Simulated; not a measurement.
Bands of YTe

```
Y Te
1.0
     0.00000    3.08034    3.08034
     3.08034    0.00000    3.08034
     3.08034    3.08034    0.00000
Y Te
1 1
Direct
  0.00000 0.00000 0.00000
  0.50000 0.50000 0.50000
```

Atoms are numbered in the order listed.

The conventional cell has a = 6.161 Å, b = 6.161 Å, c = 6.161 Å, α = 90.00°, β = 90.00°, γ = 90.00°. Y (atom 1) has 6 Te at 3.08 Å as nearest neighbours. Te (atom 2) is surrounded by 6 Y at 3.08 Å.

Structure from Materials Project entry mp-1708 (possibly hypothetical), not relaxed further.

Spin polarisation is left out, and whether a magnetic state lies lower isn't shown here.

Spin–orbit coupling is left out, though it moves levels of the heavy atoms by tenths of an eV or more.

These are results of DFT, PBEsol, all-electron LAPW, scalar-relativistic, not measurements.

Numerical set-up: a Γ-centred 9×9×9 k mesh, Fermi–Dirac smearing of 0.08 eV, basis error target 1 meV/atom, no spin polarisation.

Points in fractions of the reciprocal vectors of this cell: Γ (0, 0, 0), X (0.5, 0, 0.5), U (0.625, 0.25, 0.625), K (0.375, 0.375, 0.75), L (0.5, 0.5, 0.5), W (0.5, 0.25, 0.75). The path joins them by straight lines in the order Γ–X–U–K–Γ–L–W–X; legs that retrace an earlier one aren't tabulated. Energies are in eV from the Fermi level.

Question: Metal or insulator at this level of theory?

Answer: No gap opens: metallic or semimetallic.

Question: Tabulate bands 22 to 29, counted from the lowest band of the run, along the path.

Answer: 
| k (1/Å) | point | band 22 | band 23 | band 24 | band 25 | band 26 | band 27 | band 28 | band 29 |
| --- | --- | --- | --- | --- | --- | --- | --- | --- | --- |
| 0.00 | Γ | -13.16 | -2.23 | -2.23 | -2.23 | -0.25 | -0.25 | -0.25 | 0.33 |
| 0.15 |  | -13.11 | -2.85 | -2.39 | -2.39 | -0.37 | 0.03 | 0.03 | 0.37 |
| 0.29 |  | -12.95 | -3.83 | -2.69 | -2.69 | -0.67 | 0.47 | 0.66 | 0.66 |
| 0.44 |  | -12.75 | -4.62 | -2.96 | -2.96 | -1.03 | 0.63 | 1.27 | 1.40 |
| 0.58 |  | -12.57 | -5.09 | -3.16 | -3.16 | -1.36 | 0.83 | 1.61 | 2.02 |
| 0.73 |  | -12.45 | -5.22 | -3.27 | -3.27 | -1.63 | 1.02 | 1.82 | 2.36 |
| 0.87 |  | -12.39 | -5.15 | -3.32 | -3.32 | -1.80 | 1.16 | 1.56 | 2.46 |
| 1.02 | X | -12.38 | -5.09 | -3.34 | -3.34 | -1.85 | 1.21 | 1.33 | 2.46 |
| 1.07 |  | -12.38 | -5.08 | -3.41 | -3.35 | -1.80 | 1.24 | 1.37 | 2.45 |
| 1.12 |  | -12.37 | -5.07 | -3.58 | -3.39 | -1.65 | 1.33 | 1.47 | 2.42 |
| 1.17 |  | -12.35 | -5.05 | -3.82 | -3.45 | -1.46 | 1.48 | 1.61 | 2.37 |
| 1.23 |  | -12.32 | -5.01 | -4.08 | -3.52 | -1.24 | 1.68 | 1.78 | 2.30 |
| 1.28 |  | -12.30 | -4.97 | -4.34 | -3.60 | -1.00 | 1.91 | 1.92 | 2.21 |
| 1.33 |  | -12.27 | -4.92 | -4.60 | -3.68 | -0.75 | 2.01 | 2.11 | 2.19 |
| 1.38 | U | -12.24 | -4.86 | -4.84 | -3.77 | -0.48 | 1.99 | 2.04 | 2.25 |
| 1.47 |  | -12.23 | -4.99 | -4.77 | -3.86 | -0.26 | 1.78 | 1.97 | 2.30 |
| 1.56 |  | -12.21 | -5.09 | -4.66 | -4.01 | 0.09 | 1.40 | 1.90 | 2.39 |
| 1.65 |  | -12.21 | -5.14 | -4.56 | -4.14 | 0.51 | 0.97 | 1.86 | 2.44 |
| 1.74 |  | -12.21 | -5.14 | -4.56 | -4.14 | 0.51 | 0.97 | 1.86 | 2.44 |
| 1.83 |  | -12.21 | -5.09 | -4.66 | -4.01 | 0.09 | 1.40 | 1.90 | 2.39 |
| 1.92 |  | -12.23 | -4.99 | -4.77 | -3.86 | -0.26 | 1.78 | 1.97 | 2.30 |
| 2.01 | K | -12.24 | -4.86 | -4.84 | -3.77 | -0.48 | 1.99 | 2.04 | 2.25 |
| 2.16 |  | -12.19 | -5.39 | -4.62 | -3.96 | 0.42 | 1.57 | 1.89 | 1.96 |
| 2.31 |  | -12.24 | -5.56 | -4.29 | -4.01 | 1.11 | 1.41 | 1.55 | 1.59 |
| 2.47 |  | -12.42 | -5.32 | -3.88 | -3.87 | 0.66 | 1.07 | 1.23 | 1.77 |
| 2.62 |  | -12.67 | -4.71 | -3.57 | -3.38 | 0.28 | 0.60 | 0.89 | 1.14 |
| 2.78 |  | -12.92 | -3.82 | -3.09 | -2.86 | -0.01 | 0.19 | 0.43 | 0.71 |
| 2.93 |  | -13.10 | -2.82 | -2.54 | -2.42 | -0.19 | -0.12 | -0.01 | 0.48 |
| 3.09 | Γ | -13.16 | -2.23 | -2.23 | -2.23 | -0.25 | -0.25 | -0.25 | 0.33 |
| 3.21 |  | -13.12 | -2.63 | -2.42 | -2.42 | -0.16 | -0.16 | -0.14 | 0.57 |
| 3.34 |  | -13.00 | -3.44 | -2.82 | -2.82 | -0.02 | 0.04 | 0.04 | 1.20 |
| 3.47 |  | -12.80 | -4.29 | -3.24 | -3.24 | 0.10 | 0.34 | 0.34 | 2.01 |
| 3.59 |  | -12.58 | -5.07 | -3.60 | -3.60 | 0.30 | 0.72 | 0.72 | 2.88 |
| 3.72 |  | -12.35 | -5.69 | -3.87 | -3.87 | 0.61 | 1.15 | 1.15 | 3.11 |
| 3.84 |  | -12.18 | -6.10 | -4.04 | -4.04 | 1.05 | 1.54 | 1.54 | 2.39 |
| 3.97 | L | -12.11 | -6.25 | -4.09 | -4.09 | 1.50 | 1.71 | 1.71 | 1.84 |
| 4.07 |  | -12.12 | -6.20 | -4.12 | -4.08 | 1.30 | 1.68 | 1.80 | 2.00 |
| 4.18 |  | -12.13 | -6.06 | -4.20 | -4.06 | 1.09 | 1.43 | 1.84 | 2.43 |
| 4.28 |  | -12.16 | -5.84 | -4.31 | -4.04 | 0.95 | 1.12 | 1.94 | 2.78 |
| 4.38 |  | -12.18 | -5.56 | -4.43 | -4.05 | 0.85 | 0.86 | 2.03 | 2.80 |
| 4.49 |  | -12.20 | -5.23 | -4.52 | -4.13 | 0.70 | 0.80 | 1.94 | 2.46 |
| 4.59 |  | -12.22 | -4.89 | -4.58 | -4.30 | 0.71 | 0.77 | 1.58 | 2.45 |
| 4.69 | W | -12.22 | -4.60 | -4.60 | -4.53 | 0.77 | 0.77 | 1.38 | 2.47 |
| 4.76 |  | -12.23 | -4.74 | -4.49 | -4.44 | 0.30 | 1.21 | 1.37 | 2.47 |
| 4.84 |  | -12.25 | -4.85 | -4.35 | -4.26 | -0.18 | 1.35 | 1.61 | 2.47 |
| 4.91 |  | -12.29 | -4.94 | -4.14 | -4.05 | -0.65 | 1.33 | 1.94 | 2.38 |
| 4.98 |  | -12.32 | -5.00 | -3.88 | -3.83 | -1.08 | 1.30 | 2.12 | 2.18 |
| 5.06 |  | -12.35 | -5.05 | -3.62 | -3.60 | -1.46 | 1.28 | 1.73 | 2.34 |
| 5.13 |  | -12.37 | -5.08 | -3.42 | -3.42 | -1.74 | 1.25 | 1.42 | 2.43 |
| 5.20 | X | -12.38 | -5.09 | -3.34 | -3.34 | -1.85 | 1.21 | 1.33 | 2.46 |

Run time: the run behind this (2 atoms in its input) took 9.9 s (wall time) on one thread of Intel Xeon 6975P-C (Granite Rapids), with a peak memory of 0.35 GiB. Launch command: `dft run input.yaml --threads 1 --pin off --max-ram 2048MiB --backend cpu --events-out ev --progress --plain --runs-dir out`. The host was shared, and the program was a development build.
